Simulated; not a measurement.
Input file:

```yaml
crystal:
  lattice:
    - [4.925, 0.0, 0.0]
    - [-2.4625, 4.2651751136, 0.0]
    - [0.0, 0.0, 8.062]
  atoms:
    - { symbol: Ta, position: [0.3333333333, 0.6666666667, 0.063] }
    - { symbol: Ta, position: [0.6666666667, 0.3333333333, 0.563] }
    - { symbol: Ta, position: [0.3333333333, 0.6666666667, 0.437] }
    - { symbol: Ta, position: [0.6666666667, 0.3333333333, 0.937] }
    - { symbol: Cr, position: [0.833, 0.666, 0.25], spin: 3.0 }
    - { symbol: Cr, position: [0.167, 0.833, 0.75], spin: 3.0 }
    - { symbol: Cr, position: [0.334, 0.167, 0.25], spin: 3.0 }
    - { symbol: Cr, position: [0.167, 0.334, 0.75], spin: 3.0 }
    - { symbol: Cr, position: [0.833, 0.167, 0.25], spin: 3.0 }
    - { symbol: Cr, position: [0.666, 0.833, 0.75], spin: 3.0 }
    - { symbol: Cr, position: [0.0, 0.0, 0.0], spin: 3.0 }
    - { symbol: Cr, position: [0.0, 0.0, 0.5], spin: 3.0 }
basis:
  ecutwfc: 420
kpoints:
  mp_grid: { grid: [6, 6, 2] }
hamiltonian:
  xc: pbe
scf:
  occupations: { method: gaussian, width: 0.1 }
  lower_state_search: "off"
output:
  forces: true
  stress: true
  eigenvalues: true
  populations: true
magnetization:
  spin_polarized: true
```

Run as
```bash
dft run input.yaml --threads 2 --pin off --max-ram 4096MiB --backend cpu --events-out ev --progress --plain --runs-dir out
```

Computed with DFT PBE, scalar-relativistic, plane waves, PAW.

From the run's log, abridged (final results; tables in files aren't shown):

```
WARN: the starting moments were not kept: the SCF closed with an absolute magnetisation of 6.1e-5 μB, where they sum to 24 μB in size (8 sites). That is at most 0.1 of that sum. Measured as dr2_m measures the in/out step, that magnetisation stands 2.3e-10 eV from none, at or under the dr2_threshold of 1.0e-7 eV: it is no larger than a step whose dr2_m would equal this threshold. The system may hold no moment; this SCF shows only that its start led to no more than that. To try another start: raise the starting moments (crystal.atoms[].spin, magnetization.per_species, magnetization.initial_magnetization, or on a non-collinear deck that types none of these the spinor_matrix: blocks that start i ...
SCF 1 converged in 18 iterations: F = -66752.197568 eV  dr2 = 1.37e-9
SCF converged after 18 iterations
Magnetization:  0.0000 μB (82.0000 up, 82.0000 down)
Absolute magnetization: 0.0001 μB (∫|ρ↑−ρ↓|, with the PAW one-centre terms)
Spin contamination: 0.0000 ħ² per cell (⟨S²⟩ above its minimum at these occupations)
Per-site moments (μB) at R_I (Å): [(-4.15903246e-6, 1.19102930), (-4.15903246e-6, 1.19102930), (-4.15903246e-6, 1.19102930), (-4.15903246e-6, 1.19102930), (5.90642754e-7, 1.01374968), (5.90642754e-7, 1.01374968), (5.90642754e-7, 1.01374968), (5.90642754e-7, 1.01374968), (5.90642754e-7, 1.01374968), (5.90642754e-7, 1.01374968), (8.24838505e-6, 1.01810111), (8.24838505e-6, 1.01810111)]
Free energy (F): -66752.197568 eV
Harris-Foulkes:  -66752.197568 eV  (|F-HF|=1.15e-9)
Internal energy: -66752.151540 eV  (E = F + TS)
E sigma→0 (E₀):  -66752.174554 eV
Entropy (-TS):   -0.046029 eV (-3.836 meV/atom)
Fermi energy:    18.566165 eV
--- Per-component energies (eV) ---
  E_band       = -1680.389676
  E_kinetic    = 4196.103396
  E_local      = -12983.693751  (includes V_loc(G=0)·N_el)
  E_nonlocal   = 679.082635
  E_hartree    = 5515.112698
  E_xc         = -1992.639693
  E_vxc        = -2243.406660  (∫ρ·V_xc dr)
  E_paw        = -43140.170132  (= ΣΔE_a)
  E_vpaw       = -2358.708009  (= ΣTr[D̂ρ^β])
  E_aug_tail   = 0.003456  (compensation charges beyond the density's cutoff)
  E_ewald      = -19025.950149
  E_smearing   = -0.046029  (= −TS)
--- Forces (eV/Å), atoms counted from 1 ---
  atom   1  Ta     0.00000000     0.00000000    -0.38463377
  atom   2  Ta     0.00000000     0.00000000    -0.38463377
  atom   3  Ta     0.00000000     0.00000000     0.38463377
  atom   4  Ta     0.00000000     0.00000000     0.38463377
  atom   5  Cr     0.00000000    -0.63646711     0.00000000
  atom   6  Cr     0.55119668    -0.31823355     0.00000000
  atom   7  Cr     0.55119668     0.31823355     0.00000000
  atom   8  Cr     0.00000000     0.63646711     0.00000000
  atom   9  Cr    -0.55119668     0.31823355     0.00000000
  atom  10  Cr    -0.55119668    -0.31823355     0.00000000
  atom  11  Cr     0.00000000     0.00000000     0.00000000
  atom  12  Cr     0.00000000     0.00000000     0.00000000
--- Stress (GPa, compression-positive) ---
       -3.653504       0.000000       0.000000
        0.000000      -3.653504       0.000000
        0.000000       0.000000      -2.167520
  P = ⅓ Tr σ = -3.1582 GPa (-31.582 kbar)
--- Band table (eV; the first three rows and the last of 28) ---
  k-point 0 ↑: bands = ["-53.0987", "-53.0678", "-52.9323", "-52.9323", "-52.9323", "-52.9323", "-52.9111", "-52.8798", "-49.1961", "-49.1840", "-49.1595", "-49.1467", "-24.9604", "-24.8459", "-24.6786", "-24.5647", "-24.5647", "-24.5429", "-24.5429", "-24.4682", "-24.4682", "-24.3906", "-24.2799", "-24.2799", "-24.2569", "-24.2569", "-24.1704", "-24.1237", "-24.1236", "-24.0715", "-24.0715", "-24.0071", "-24.0071", "-23.9979", "-23.9890", "-23.9890", "-15.7989", "-15.7969", "-15.7969", "-15.7886", "-15.7785", "-15.7785", "-15.5568", "-15.5369", "-15.5213", "-15.5213", "-15.4999", "-15.4999", "10.6411", "13.0060", "13.4948", "14.4286", "14.5090", "15.0141", "15.0141", "15.0327", "15.1177", " ...
  k-point 1 ↑: bands = ["-53.0846", "-53.0846", "-52.9323", "-52.9323", "-52.9323", "-52.9323", "-52.8942", "-52.8942", "-49.1911", "-49.1911", "-49.1520", "-49.1520", "-24.9190", "-24.9190", "-24.5577", "-24.5577", "-24.5577", "-24.5577", "-24.5399", "-24.5399", "-24.4021", "-24.4021", "-24.4021", "-24.4021", "-24.1355", "-24.1355", "-24.1355", "-24.1355", "-24.1236", "-24.1236", "-24.0630", "-24.0630", "-23.9947", "-23.9947", "-23.9947", "-23.9947", "-15.7918", "-15.7918", "-15.7880", "-15.7880", "-15.7880", "-15.7880", "-15.5489", "-15.5489", "-15.5103", "-15.5103", "-15.5103", "-15.5103", "11.3905", "11.3905", "14.2871", "14.2871", "14.8817", "14.8817", "15.1167", "15.1167", "15.1167", " ...
  k-point 2 ↑: bands = ["-53.0906", "-53.0599", "-52.9447", "-52.9403", "-52.9323", "-52.9323", "-52.9111", "-52.8756", "-49.1940", "-49.1818", "-49.1617", "-49.1489", "-24.9206", "-24.8056", "-24.6722", "-24.5571", "-24.5370", "-24.5361", "-24.5135", "-24.4774", "-24.4687", "-24.3773", "-24.2926", "-24.2799", "-24.2597", "-24.2597", "-24.1924", "-24.1446", "-24.1427", "-24.0765", "-24.0714", "-24.0410", "-24.0297", "-24.0166", "-23.9968", "-23.9912", "-15.8303", "-15.8030", "-15.8029", "-15.7831", "-15.7699", "-15.7422", "-15.5824", "-15.5324", "-15.5314", "-15.5159", "-15.4941", "-15.4877", "10.9463", "13.2200", "13.6456", "14.4542", "14.5739", "14.7681", "14.9348", "15.0290", "15.3041", " ...
  k-point 13 ↓: bands = ["-53.0250", "-53.0250", "-53.0011", "-53.0011", "-52.9324", "-52.9324", "-52.8853", "-52.8853", "-49.1782", "-49.1782", "-49.1654", "-49.1654", "-24.6808", "-24.6808", "-24.5533", "-24.5533", "-24.4658", "-24.4658", "-24.4424", "-24.4424", "-24.4301", "-24.4301", "-24.3931", "-24.3931", "-24.2491", "-24.2491", "-24.2390", "-24.2390", "-24.1875", "-24.1875", "-24.1222", "-24.1222", "-24.0688", "-24.0688", "-24.0134", "-24.0134", "-15.8278", "-15.8278", "-15.8238", "-15.8238", "-15.7128", "-15.7128", "-15.5980", "-15.5980", "-15.5006", "-15.5006", "-15.4760", "-15.4760", "13.7489", "13.7489", "14.0741", "14.0741", "14.1006", "14.1006", "14.7911", "14.7911", "15.6781",  ...
--- Löwdin populations: 12 sites ---
  site symbol q [e]    m [muB]
     0     Ta     12.7207     0.0000
     1     Ta     12.7207     0.0000
     2     Ta     12.7207     0.0000
     3     Ta     12.7207     0.0000
     4     Cr     13.9897     0.0000
     5     Cr     13.9897     0.0000
     6     Cr     13.9897     0.0000
     7     Cr     13.9897     0.0000
     8     Cr     13.9897     0.0000
     9     Cr     13.9897     0.0000
    10     Cr     13.9728     0.0000
    11     Cr     13.9728     0.0000
  spilling = 0.007520 (of n_electrons = 164.000000)
```

The run converged.

The run took 25 s on 2 threads of AMD EPYC 7R13 Processor (Zen 3), with other jobs on the host, peak memory 0.86 GiB.

The k mesh is coarse. Spin-orbit coupling is left out, which matters for the bands of heavy elements. Only parallel moments were tried here.